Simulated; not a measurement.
# SiC (F-43m): Ge in place of Si

Aim: put Ge in place of Si into a supercell of SiC (F-43m) with 54 atoms, relax the atoms and find what it costs and how the neighbours respond.

Program: an electronic-structure code. Level of theory: DFT PBE, scalar-relativistic, plane waves, PAW. These are calculated values, not measurements.

2 further runs of the same task are left out: 2 set aside as unsound or not needed.

## 1. The starting structure

The cell holds 54 atoms (C27GeSi26): a = 9.291 Å, b = 9.291 Å, c = 9.291 Å, α = 60.00°, β = 60.00°, γ = 60.00°.

The coordinates of this cell stand in the input of its own run.

The host was relaxed before at PBE: a = 4.380 Å, b = 4.380 Å, c = 4.380 Å, α = 90.00°, β = 90.00°, γ = 90.00° (conventional cell), 10.501 Å³/atom.

Places, in fractions of the supercell: Ge in place of Si at (0.083, 0.083, 0.083). The start keeps the symmetry of the ideal site.

## 2. Band edges of the host over the zone

File input.yaml:

```yaml
crystal:
  lattice:
    - [0.0, 2.1898629705, 2.1898629705]
    - [2.1898629705, 0.0, 2.1898629705]
    - [2.1898629705, 2.1898629705, 0.0]
  atoms:
    - { symbol: Si, position: [0.25, 0.25, 0.25] }
    - { symbol: C, position: [0.0, 0.0, 0.0] }
basis:
  ecutwfc: 420
  xc_grid: 2
kpoints:
  mp_grid: { grid: [10, 10, 10] }
  band_path: { path: [VBM, CBM], npoints: 2 }
hamiltonian:
  xc: pbe
scf:
  occupations: { method: gaussian, width: 0.02 }
output:
  forces: true
  stress: true
  eigenvalues: true
```

Started as:

```bash
$ dft run input.yaml --threads 8 --pin off --max-ram 16384MiB --backend cpu --events-out ev --progress --plain --runs-dir out
```

Output, shortened:

```text
Warning: RAYON_NUM_THREADS=8 ignored (pool sized by the plan → 8); use --threads N
[...]
Pseudopotentials: kind: paw
Pseudopotential: Si, paw, valence charge 4, recommended cutoff 420 eV (normal), Si.paw
Pseudopotential: C, paw, valence charge 4, recommended cutoff 420 eV (normal), C.paw
Functional definition: PBE
[...]
Crystal: 2 atoms, lattice volume = 21.003 Å³
Basis set: ecut = 420 eV, 411 PW (Γ), exchange–correlation on 48×48×48 points (8 copies of the dense FFT grid, shifted against one another)
Bands: 8, of which v1, the nominal top of the filled ones, is band 4 counted from 1 (3 counted from 0)
Symmetry: 24 space group operations
Space group: F-43m (ITA 216), of the structure as read, at distance tolerance 2.8e-5 Å
k-points: 47 of 1000 (time reversal used)
[...]
SCF iter   1: F=—  HF=-887.160189 eV  |F-HF|=—  |Δ(HF+E_count)|=         —  Δρ=2.39e-3  dr2=1.28e-3  ethr=1.77e-3  ⟨swp⟩=6.1  Hψ=3160  notcnv=0
[...]
SCF iter   6: F=-887.160152 eV  HF=-887.160152 eV  |F-HF|=2.56e-11  |Δ(HF+E_count)|=   2.07e-9  Δρ=3.59e-7  dr2=1.69e-11  ethr=1.05e-11  ⟨swp⟩=1.6  Hψ=1133  notcnv=0
[...]
NSCF: frozen V_eff on 16 k-points
NSCF: frozen V_eff on 16 k-points
NSCF: frozen V_eff on 16 k-points
NSCF: frozen V_eff on 12 k-points
NSCF: frozen V_eff on 5 k-points
NSCF: frozen V_eff on 11 k-points
NSCF: frozen V_eff on 9 k-points
NSCF: frozen V_eff on 5 k-points
NSCF: frozen V_eff on 11 k-points
NSCF: frozen V_eff on 6 k-points
NSCF: frozen V_eff on 4 k-points
NSCF: frozen V_eff on 2 k-points
NSCF: frozen V_eff on 5 k-points
NSCF: frozen V_eff on 2 k-points
NSCF: frozen V_eff on 6 k-points
NSCF: frozen V_eff on 4 k-points
NSCF: frozen V_eff on 2 k-points
NSCF: frozen V_eff on 6 k-points
NSCF: frozen V_eff on 4 k-points
NSCF: frozen V_eff on 2 k-points
NSCF: frozen V_eff on 5 k-points
NSCF: frozen V_eff on 2 k-points
NSCF: frozen V_eff on 5 k-points
NSCF: frozen V_eff on 2 k-points
NSCF: frozen V_eff on 4 k-points
NSCF: frozen V_eff on 4 k-points
NSCF: frozen V_eff on 6 k-points
NSCF: frozen V_eff on 2 k-points
NSCF: frozen V_eff on 3 k-points
NSCF: frozen V_eff on 3 k-points
SCF converged after 6 iterations
Free energy (F): -887.160152 eV
[...]
E sigma→0 (E₀):  -887.160152 eV
Fermi energy:    9.979344 eV
[...]
--- Forces (eV/Å), atoms counted from 1 ---
  atom   1  Si    -0.00000000     0.00000000    -0.00000000
  atom   2  C      0.00000000    -0.00000000     0.00000000
[...]
--- Stress (GPa, compression-positive) ---
        0.003540      -0.000000      -0.000000
       -0.000000       0.003540       0.000000
       -0.000000       0.000000       0.003540
  P = ⅓ Tr σ = 0.0035 GPa (0.035 kbar)
--- Band table (eV; the first three rows and the last of 47) ---
  k-point 0: bands = ["-5.9943", "9.2929", "9.2929", "9.2929", "15.3327", "16.4997", "16.4997", "16.4997"]
[...]
```

Wall time 0.86 s (8 threads of Arm Neoverse V2, shared host); peak memory 0.28 GiB.

In short: volume 10.501 Å³/atom, pressure 0.00 GPa, mesh gap 1.37 eV.

The search over the zone gives a gap of 1.37 eV.

## 3. The perfect crystal in the supercell of 54 atoms

File input.yaml:

```yaml
crystal:
  lattice:
    - [0.0, 6.5695889114, 6.5695889114]
    - [6.5695889114, 0.0, 6.5695889114]
    - [6.5695889114, 6.5695889114, 0.0]
  atoms:
    - { symbol: Si, position: [0.0833333333, 0.0833333333, 0.0833333333] }
    - { symbol: Si, position: [0.0833333333, 0.0833333333, 0.4166666667] }
    - { symbol: Si, position: [0.0833333333, 0.0833333333, 0.75] }
    - { symbol: Si, position: [0.0833333333, 0.4166666667, 0.0833333333] }
    - { symbol: Si, position: [0.0833333333, 0.4166666667, 0.4166666667] }
    - { symbol: Si, position: [0.0833333333, 0.4166666667, 0.75] }
    - { symbol: Si, position: [0.0833333333, 0.75, 0.0833333333] }
    - { symbol: Si, position: [0.0833333333, 0.75, 0.4166666667] }
    - { symbol: Si, position: [0.0833333333, 0.75, 0.75] }
    - { symbol: Si, position: [0.4166666667, 0.0833333333, 0.0833333333] }
    - { symbol: Si, position: [0.4166666667, 0.0833333333, 0.4166666667] }
    - { symbol: Si, position: [0.4166666667, 0.0833333333, 0.75] }
    - { symbol: Si, position: [0.4166666667, 0.4166666667, 0.0833333333] }
    - { symbol: Si, position: [0.4166666667, 0.4166666667, 0.4166666667] }
    - { symbol: Si, position: [0.4166666667, 0.4166666667, 0.75] }
    - { symbol: Si, position: [0.4166666667, 0.75, 0.0833333333] }
    - { symbol: Si, position: [0.4166666667, 0.75, 0.4166666667] }
    - { symbol: Si, position: [0.4166666667, 0.75, 0.75] }
    - { symbol: Si, position: [0.75, 0.0833333333, 0.0833333333] }
    - { symbol: Si, position: [0.75, 0.0833333333, 0.4166666667] }
    - { symbol: Si, position: [0.75, 0.0833333333, 0.75] }
    - { symbol: Si, position: [0.75, 0.4166666667, 0.0833333333] }
    - { symbol: Si, position: [0.75, 0.4166666667, 0.4166666667] }
    - { symbol: Si, position: [0.75, 0.4166666667, 0.75] }
    - { symbol: Si, position: [0.75, 0.75, 0.0833333333] }
    - { symbol: Si, position: [0.75, 0.75, 0.4166666667] }
    - { symbol: Si, position: [0.75, 0.75, 0.75] }
    - { symbol: C, position: [0.3333333333, 0.0, 0.0] }
    - { symbol: C, position: [0.3333333333, 0.0, 0.3333333333] }
    - { symbol: C, position: [0.3333333333, 0.0, 0.6666666667] }
    - { symbol: C, position: [0.3333333333, 0.3333333333, 0.0] }
    - { symbol: C, position: [0.3333333333, 0.3333333333, 0.3333333333] }
    - { symbol: C, position: [0.3333333333, 0.3333333333, 0.6666666667] }
    - { symbol: C, position: [0.3333333333, 0.6666666667, 0.0] }
    - { symbol: C, position: [0.3333333333, 0.6666666667, 0.3333333333] }
    - { symbol: C, position: [0.3333333333, 0.6666666667, 0.6666666667] }
    - { symbol: C, position: [0.6666666667, 0.0, 0.0] }
    - { symbol: C, position: [0.6666666667, 0.0, 0.3333333333] }
    - { symbol: C, position: [0.6666666667, 0.0, 0.6666666667] }
    - { symbol: C, position: [0.6666666667, 0.3333333333, 0.0] }
    - { symbol: C, position: [0.6666666667, 0.3333333333, 0.3333333333] }
    - { symbol: C, position: [0.6666666667, 0.3333333333, 0.6666666667] }
    - { symbol: C, position: [0.6666666667, 0.6666666667, 0.0] }
    - { symbol: C, position: [0.6666666667, 0.6666666667, 0.3333333333] }
    - { symbol: C, position: [0.6666666667, 0.6666666667, 0.6666666667] }
    - { symbol: C, position: [0.0, 0.0, 0.0] }
    - { symbol: C, position: [0.0, 0.0, 0.3333333333] }
    - { symbol: C, position: [0.0, 0.0, 0.6666666667] }
    - { symbol: C, position: [0.0, 0.3333333333, 0.0] }
    - { symbol: C, position: [0.0, 0.3333333333, 0.3333333333] }
    - { symbol: C, position: [0.0, 0.3333333333, 0.6666666667] }
    - { symbol: C, position: [0.0, 0.6666666667, 0.0] }
    - { symbol: C, position: [0.0, 0.6666666667, 0.3333333333] }
    - { symbol: C, position: [0.0, 0.6666666667, 0.6666666667] }
basis:
  ecutwfc: 420
  xc_grid: 2
kpoints:
  mp_grid: { grid: [2, 2, 2], shift: [0.0, 0.0, 0.0] }
hamiltonian:
  xc: pbe
scf:
  occupations: { method: gaussian, width: 0.02 }
output:
  forces: true
  stress: true
  eigenvalues: true
  write_density: true
  write_potential: true
  elf: true
  volumetric_format: npy
```

Started as:

```bash
$ dft run input.yaml --threads 8 --pin off --max-ram 16384MiB --backend cpu --events-out ev --progress --plain --runs-dir out
```

Output, shortened:

```text
Warning: RAYON_NUM_THREADS=8 ignored (pool sized by the plan → 8); use --threads N
[...]
[... 4 set-up lines as earlier in the session ...]
[...]
Crystal: 54 atoms, lattice volume = 567.080 Å³
Basis set: ecut = 420 eV, 11017 PW (Γ), exchange–correlation on 128×128×128 points (8 copies of the dense FFT grid, shifted against one another)
Bands: 162, of which v1, the nominal top of the filled ones, is band 108 counted from 1 (107 counted from 0)
Symmetry: 648 space group operations
Space group: F-43m (ITA 216), of the structure as read, at distance tolerance 8.3e-5 Å
k-points: 3 of 8
[...]
SCF iter   1: F=—  HF=-23953.034110 eV  |F-HF|=—  |Δ(HF+E_count)|=         —  Δρ=1.79e-3  dr2=1.68e-2  ethr=1.77e-3  ⟨swp⟩=6.3  Hψ=2234  notcnv=0  defer=30
[...]
SCF iter   6: F=-23953.037338 eV  HF=-23953.037338 eV  |F-HF|=9.57e-10  |Δ(HF+E_count)|=   3.38e-7  Δρ=6.50e-7  dr2=2.36e-9  ethr=4.63e-11  ⟨swp⟩=15.7  Hψ=3515  notcnv=0
[...]
SCF converged after 6 iterations
Free energy (F): -23953.037338 eV
[...]
E sigma→0 (E₀):  -23953.037338 eV
Fermi energy:    9.983824 eV
[...]
--- Forces (eV/Å), atoms counted from 1 ---
  atom   1  Si    -0.00000000     0.00000000    -0.00000000
  atom   2  Si    -0.00000000     0.00000000    -0.00000000
  atom   3  Si    -0.00000000     0.00000000     0.00000000
  atom   4  Si    -0.00000000     0.00000000     0.00000000
  atom   5  Si    -0.00000000     0.00000000     0.00000000
  atom   6  Si    -0.00000000     0.00000000     0.00000000
  atom   7  Si    -0.00000000     0.00000000     0.00000000
  atom   8  Si    -0.00000000     0.00000000     0.00000000
[...]
--- Stress (GPa, compression-positive) ---
        0.030782      -0.000000      -0.000000
       -0.000000       0.030782      -0.000000
        0.000000      -0.000000       0.030782
  P = ⅓ Tr σ = 0.0308 GPa (0.308 kbar)
--- Band table (eV) ---
[...]
```

It took 3.1 s on 8 threads of Arm Neoverse V2, shared host; peak memory 1.7 GiB.

Result: volume 10.501 Å³/atom, pressure 0.03 GPa, mesh gap 1.37 eV.

## 4. Charge 0, atoms relaxed

Changes to input.yaml since step 3:

```diff
@@ -6,3 +6,3 @@
   atoms:
-    - { symbol: Si, position: [0.0833333333, 0.0833333333, 0.0833333333] }
+    - { symbol: Ge, position: [0.0833333333, 0.0833333333, 0.0833333333] }
     - { symbol: Si, position: [0.0833333333, 0.0833333333, 0.4166666667] }
@@ -60,2 +60,10 @@
     - { symbol: C, position: [0.0, 0.6666666667, 0.6666666667] }
+  host:
+    lattice:
+      - [0.0, 2.1898629705, 2.1898629705]
+      - [2.1898629705, 0.0, 2.1898629705]
+      - [2.1898629705, 2.1898629705, 0.0]
+    atoms:
+      - { symbol: Si, position: [0.25, 0.25, 0.25] }
+      - { symbol: C, position: [0.0, 0.0, 0.0] }
 basis:
@@ -71,4 +79,5 @@
   forces: true
-  stress: true
+  stress: false
   eigenvalues: true
+  charged_corrections: { defect_position: [0.08333333, 0.08333333, 0.08333333] }
   write_density: true
@@ -77 +86,5 @@
   volumetric_format: npy
+relax:
+  adjacent_minimum: "off"
+  f_tol: 0.03
+  max_steps: 40
```

Started as:

```bash
$ dft run input.yaml --threads 8 --pin off --max-ram 16384MiB --backend cpu --events-out ev --progress --plain --runs-dir out
```

Output, shortened:

```text
Warning: RAYON_NUM_THREADS=8 ignored (pool sized by the plan → 8); use --threads N
[...]
[... 1 set-up line as earlier in the session ...]
Pseudopotential: Ge, paw, valence charge 14, recommended cutoff 420 eV (normal), Ge.paw
[... 3 set-up lines as earlier in the session ...]
[...]
Crystal: 54 atoms, lattice volume = 567.080 Å³
Basis set: ecut = 420 eV, 11017 PW (Γ), exchange–correlation on 128×128×128 points (8 copies of the dense FFT grid, shifted against one another)
Bands: 167, of which v1, the nominal top of the filled ones, is band 113 counted from 1 (112 counted from 0)
[... 2 set-up lines as earlier in the session ...]
k-points: 3 of 8
[...]
relax step   4: F+E_penalty+E_count = -27610.82499927 eV  Δ(F+E_penalty+E_count) = -1.395e-2 eV  max|allowed force component| = 9.486e-3 eV/Å  Δτ_max = 0.0073 Å  (5 SCF iters, dr2 threshold 7.44e-6 eV, accepted)
[...]
relax step   5: F+E_penalty+E_count = -27610.82499989 eV  Δ(F+E_penalty+E_count) = -6.153e-7 eV  max|allowed force component| = 9.507e-3 eV/Å  Δτ_max = 0.0000 Å  (3 SCF iters, accepted)
SCF converged after 3 iterations
Free energy (F): -27610.825000 eV
[...]
E sigma→0 (E₀):  -27610.825000 eV
Fermi energy:    10.134382 eV
[...]
--- Forces (eV/Å), atoms counted from 1 ---
  atom   1  Ge    -0.00000000     0.00000000    -0.00000000
  atom   2  Si     0.00138683     0.00138683     0.00013603
  atom   3  Si    -0.00138683    -0.00138683     0.00013603
  atom   4  Si     0.00138683     0.00013603     0.00138683
  atom   5  Si     0.00279892    -0.00279892    -0.00279892
  atom   6  Si    -0.00013603    -0.00138683     0.00138683
  atom   7  Si    -0.00138683     0.00013603    -0.00138683
  atom   8  Si    -0.00013603     0.00138683    -0.00138683
[...]
```

## 5. More of the same log: Ge_Si, charge +0, atoms relaxed at the host's cell

The log, continued, shortened:

```text
  atom  38  C     -0.00027085     0.00027085     0.00950735
  atom  39  C      0.00000000     0.00414182     0.00000000
  atom  40  C     -0.00027085     0.00950735     0.00027085
  atom  41  C     -0.00950735     0.00027085     0.00027085
  atom  42  C      0.00025292    -0.00025292     0.00025292
  atom  43  C      0.00000000    -0.00000000     0.00414182
  atom  44  C      0.00025292     0.00025292    -0.00025292
  atom  45  C     -0.00025292    -0.00025292    -0.00025292
[...]
--- Band table (eV) ---
[...]
--- Relaxed structure (5 steps of the walk, 5 accepted, 0 SCFs on fresh bases) ---
  F+E_penalty+E_count = -27610.82499989 eV   max|allowed force component| = 9.507e-3 eV/Å
  atoms:
    - { symbol: Ge, position: [0.08333333333333336, 0.08333333333333336, 0.08333333333333336] }
    - { symbol: Si, position: [0.08313314397393942, 0.08313314397393942, 0.41804881973576913] }
[...]
    - { symbol: C, position: [0.6666728713691257, 0.6666728713691257, 0.33331471922595624] }
    - { symbol: C, position: [0.6666728713691257, 0.6666728713691257, 0.6666728713691257] }
    - { symbol: C, position: [-0.0029359937271656966, -0.0029359937271656957, -0.002935993727165696] }
    - { symbol: C, position: [-0.0029359937271656957, -0.0029359937271656957, 0.34214131451483043] }
    - { symbol: C, position: [-6.852718862942912e-5, -6.852718862942912e-5, 0.666735193855296] }
    - { symbol: C, position: [-0.0029359937271656866, 0.34214131451483043, -0.0029359937271656866] }
    - { symbol: C, position: [3.927906480799548e-5, 0.33328658755401697, 0.33328658755401697] }
    - { symbol: C, position: [3.927906480796772e-5, 0.33328658755401697, 0.6667208791604915] }
    - { symbol: C, position: [-6.85271886294303e-5, 0.6667351938552961, -6.85271886294303e-5] }
    - { symbol: C, position: [3.927906480799548e-5, 0.6667208791604915, 0.333286587554017] }
    - { symbol: C, position: [-6.852718862937479e-5, 0.666735193855296, 0.6667351938552961] }
```

Wall time 16 s (8 threads of Arm Neoverse V2, shared host); peak memory 1.8 GiB.

Relaxation path:

| step | energy from step 1 (eV/cell) | largest force component (eV/Å) |
| --- | --- | --- |
| 1 | 0.0000 | 0.9775 |
| 2 | -0.1847 | 0.3745 |
| 3 | -0.2072 | 0.2252 |
| 4 | -0.2212 | 0.0095 |
| 5 | -0.2212 | 0.0095 |

Step 1 is the start. Step 5 solves the same geometry again.

The largest move, 0.07 Å, is shared by several atoms, C46 among them.

It ends with free energy -27610.825 eV, gap on the mesh 1.38 eV.

Density in a lattice plane of the grid's cell (edges 9.29 and 9.29 Å, at 0.083 of the third edge), which holds Ge and Si.

Ten even steps from '0' (0.06 e/Å³) to '9' (37.94 e/Å³):
```
000000000000000000000000
000000000000000000000000
000000000000000000000000
000000000000000000000000
000000000000000000000000
000000000000000000000000
000000000000000000000000
000000000000000000000000
000000000000000000000000
000000000000000000000000
000000000000000000000000
000000000000000000000000
000000000000000000000000
000000000000000000000000
000000000000000000000000
000000000000000000000000
000000000000000000000000
039100000000000000000000
005300000000000000000000
000000000000000000000000
```
Columns run along the first of these edges and rows up along the second, over one cell in 24 and 20 even steps from the bottom left corner. Atoms in the plane (fractional): Ge at (0.08, 0.08), Si at (0.08, 0.42), Si at (0.08, 0.75), Si at (0.42, 0.08), Si at (0.42, 0.42), Si at (0.42, 0.75), Si at (0.75, 0.08), Si at (0.75, 0.42), Si at (0.75, 0.75).

ELF in the same plane.

Ten even steps from '0' (0.01) to '9' (0.88):
```
885335788884378888744788
996211589973125899731268
998310159984102699841026
333332333333323333333223
724278777242677772427877
992289889832899898328988
898369978973699789836997
887425788874257888742578
997301489973014899730148
687410147874101478641014
312254452122444521225545
943279888432798884328988
995279989952799899527998
887458878984588789844887
886313789873137898731368
565300379983003799830025
312321134553212345532113
300134564132665641325544
620036789622798896228987
863236889972699899727997
```
Columns run along the first of these edges and rows up along the second, over one cell in 24 and 20 even steps from the bottom left corner. Atoms in the plane (fractional): Ge at (0.08, 0.08), Si at (0.08, 0.42), Si at (0.08, 0.75), Si at (0.42, 0.08), Si at (0.42, 0.42), Si at (0.42, 0.75), Si at (0.75, 0.08), Si at (0.75, 0.42), Si at (0.75, 0.75).

Both are smooth fields of the valence electrons: close to the nuclei they are not physical.

The highest ELF values outside the cores: 0.93 on the Si–C line, 0.9 Å from Si; 0.85 on the C–Ge line, 0.7 Å from C.

## 6. How the shell moved

| state | neighbours of the first change (round the atom where it ends) | largest move from the ideal sites (Å) | cell moment (μB) | gap on the mesh (eV) |
| --- | --- | --- | --- | --- |
| ideal sites | 4 C at 1.90 Å |  | 0.00 |  |
| charge 0 | 4 C at 1.96 Å | 0.07 | 0.00 | 1.38 |

## 7. What came out

```
                 quantity    value
formation energy, neutral  1.39 eV
    largest move, neutral   0.07 Å
```

What this shows: With atoms taken from and given to the elements' standard states, the neutral defect costs 1.39 eV; that is one limit of the chemical potentials, and it holds no correction for gases. In the neutral cell the 4 nearest neighbours move out by 0.07 Å on average. A cell of 54 atoms is small: the defect feels its images, and no test of size was made.
